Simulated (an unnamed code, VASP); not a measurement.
ZrO2 in VASP and in the unnamed code

```
Zr O
1.0
     3.13464    0.00000    0.00000
    -1.56732    2.71468    0.00000
     0.00000    0.00000    5.11051
Zr O
1 2
Direct
  0.00000 0.00000 0.00000
  0.33333 0.66667 0.25000
  0.66667 0.33333 0.75000
```

Alike in both runs: task single point; functional PBE; k mesh 9 × 9 × 6; occupations gaussian, width 0.02 eV; no spin polarisation.

```csv
,VASP,unnamed code
version,VASP 6.6.1,unnamed code
potentials or method,"VASP PAW PBE potentials, release 64 (Zr_sv, O)","scalar-relativistic, plane waves, PAW"
plane-wave cutoff (eV),520,420
valence electrons in the cell,24,24
```

The unnamed code gave:

* gap on the k mesh at the Fermi level (eV): 2.62
* least direct gap on the mesh (eV): 2.95
* pressure (GPa): -9.5
* largest component of the traceless stress (GPa): 24.94
* rms of the force components (eV/Å): 1.847

Question: Which values does VASP return?

Answer: gap on the k mesh at the Fermi level (eV): 2.61; least direct gap on the mesh (eV): 2.94; pressure (GPa): -9.3; largest component of the traceless stress (GPa): 25.05; rms of the force components (eV/Å): 1.832.

Atom by atom the forces differ by 0.015 eV/Å (rms over components). With one functional, cell and mesh, what is left measures potentials, basis and numerics.

Caveats: an odd mesh through Γ misses points on the zone boundary, where band edges often lie; forces of over 1 eV/Å show positions far from the minimum, so gaps and moduli don't describe the material at rest.

Run times:

- unnamed code: 6.5 s of wall time on 1 thread (processor not recorded), started by `dft run input.yaml --threads 1 --pin off --max-ram 1331MiB --backend cpu --events-out ev --progress --plain --runs-dir out`.

Each run was timed once on a host shared with other jobs, which can slow it. A run may also have computed things that aren't shown. The unnamed code was a development build.
